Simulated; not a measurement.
Debugging a displacement scan with seeded SCF runs of Li, space group P6_3/mmc (unnamed code's Python interface).

Notebook, run cell by cell (the value of a cell's last expression is shown):

```python
import dft as az
import numpy as np
```

```python
crystal = (
    az.Lattice.of([3.034386, 0.0, 0.0], [-1.517193, 2.627855, 0.0], [0.0, 0.0, 10.216208])
    .atom("Li", [0.0, 0.0, 0.0])
    .atom("Li", [1 / 3, 2 / 3, 0.25])
    .atom("Li", [0.0, 0.0, 0.5])
    .atom("Li", [2 / 3, 1 / 3, 0.75])
)
```

```python
crystal.resolved().tree()["lattice"]
```

    ((3.034386, 0.0, 0.0), (-1.517193, 2.627855, 0.0), (0.0, 0.0, 10.216208))

```python
start = np.array(crystal.resolved().sites[3].position)
previous, rows = None, []
for step in range(6):
    target = start + step * 0.015 * np.eye(3)[0]
    model = crystal.move(3, to=target).calculation()
    model = model.basis(510)
    model = model.occupations("fixed")
    model = model.kpoints(density=2.9)
    model = model.functional("PBEsol")
    model = model.scf(max_iterations=100)
    model = model.forces()
    session = model.session()
    if previous is not None:
        session.seed_next_step(previous)
    previous = session.plan(retain="density").execute()
    report = previous.report
    shift = float(np.linalg.norm((target - start) @ np.array(report["lattice"]["cell_ang"])))
    rows.append((step, shift, report["lagrangian_ev"], float(np.linalg.norm(report["forces_ev_ang"][3])), report["n_iterations"], report["n_symmetry_ops"]))
rows = [(row[0], row[1], 1000 * (row[2] - rows[0][2]), *row[3:]) for row in rows]
print("          step         moved A          dE meV  force on it eV/A      iterations  symmetry operations")
for row in rows:
    print(f"{str(row[0]):>14s}  {row[1]:14.4f}  {row[2]:14.3f}  {row[3]:16.4f}  {row[4]:14d}  {row[5]:19d}")
```

    RunWarning: iter 1: σ=0 fill of 6 bands saw a band overlap (occupied 2.3206 eV > unoccupied -1.4776 eV) — on an unconverged iterate often a transient of an unconverged empty band; one that stands at the close is told there (band_overlap_at_count); if the run fails to converge, the spectrum is likely genuinely metallic at σ=0 — use a smearing of finite width or the tetrahedron method (which not every kind of run takes: see the entry of scf.occupations.method in the input reference), with at least one empty band (raise scf.n_extra_bands, or leave it out; where the count is already the smallest k-point's plane-wave count, raise basis.ecutwfc first)
    Traceback (most recent call last):
      File "<cell 4>", line 15, in <module>
        previous = session.plan(retain="density").execute()
    dft.NonConvergedError: did not converge after 100 iterations: dr2 = 1.80e-2 (threshold 1.00e-7), under the density mixer `msr1`, which `scf.mixing.algorithm: auto` chose by the deck's other keys (type `scf.mixing.algorithm: msr1` to keep it); at k-index 10, counted from 0 in this SCF's own list of k-points, the highest band that the last eigensolve's fill by count filled, 0.834387 eV, and the lowest that it left empty, 0.835208 eV, lay 8.213e-4 eV apart, the closest at any k-point: where those lie closer than the levels still move from one iteration to the next, and no symmetry of the run holds them equal, such a fill need not settle, and opposed starting moments at zero total moment, or else a narrow smearing, may settle it (`scf.occupations.method`, Limitations, in the input reference); raise `scf.max_iter`, which need not help a stalled SCF, or adjust the mixing (`scf.mixing`) or, under a smearing, its width (`scf.occupations.width`, in either direction: another width is another result); this SCF holds its density and magnetisation to the symmetry operations that it keeps, and cannot end on a state that breaks one of them: if the state sought breaks one, re-run with [...]

Why does it end like this?

The fault: fixed occupations, though the bands overlap at this level of theory. Mended:

```diff
--- before
+++ after
@@
     model = model.basis(510)
-    model = model.occupations("fixed")
+    model = model.occupations(az.OccupationsMethod.COLD, width=0.15)
     model = model.kpoints(density=2.9)
```

The cells in order, each with its output:

(earlier cells as before)

**Cell 4**
```python
start = np.array(crystal.resolved().sites[3].position)
previous, rows = None, []
for step in range(6):
    target = start + step * 0.015 * np.eye(3)[0]
    model = crystal.move(3, to=target).calculation()
    model = model.basis(510)
    model = model.occupations(az.OccupationsMethod.COLD, width=0.15)
    model = model.kpoints(density=2.9)
    model = model.functional("PBEsol")
    model = model.scf(max_iterations=100)
    model = model.forces()
    session = model.session()
    if previous is not None:
        session.seed_next_step(previous)
    previous = session.plan(retain="density").execute()
    report = previous.report
    shift = float(np.linalg.norm((target - start) @ np.array(report["lattice"]["cell_ang"])))
    rows.append((step, shift, report["lagrangian_ev"], float(np.linalg.norm(report["forces_ev_ang"][3])), report["n_iterations"], report["n_symmetry_ops"]))
rows = [(row[0], row[1], 1000 * (row[2] - rows[0][2]), *row[3:]) for row in rows]
print("          step         moved A          dE meV  force on it eV/A      iterations  symmetry operations")
for row in rows:
    print(f"{str(row[0]):>14s}  {row[1]:14.4f}  {row[2]:14.3f}  {row[3]:16.4f}  {row[4]:14d}  {row[5]:19d}")
```
Output:
```text
          step         moved A          dE meV  force on it eV/A      iterations  symmetry operations
             0          0.0000           0.000            0.0000               5                   24
             1          0.0455           0.199            0.0088               5                    2
             2          0.0910           0.796            0.0175               4                    2
             3          0.1365           1.783            0.0262               4                    2
             4          0.1821           3.151            0.0347               4                    2
             5          0.2276           4.888            0.0432               5                    2
```

What to keep in mind:
- For a metal this k-point mesh is coarse: on a finer one energies can move by several to tens of meV an atom and pressures by half a GPa or more, differences at one mesh by less.
- This isn't the structure that Li takes at ambient conditions.
- The first step keeps the crystal's symmetry; the moved atom lowers it.
- It ran for 9.6 s on 1 thread of Intel(R) Xeon(R) 6975P-C (Granite Rapids), on a shared host, peak memory 0.46 GiB.

(Lines on the test bed's own set-up are left out of the output.)
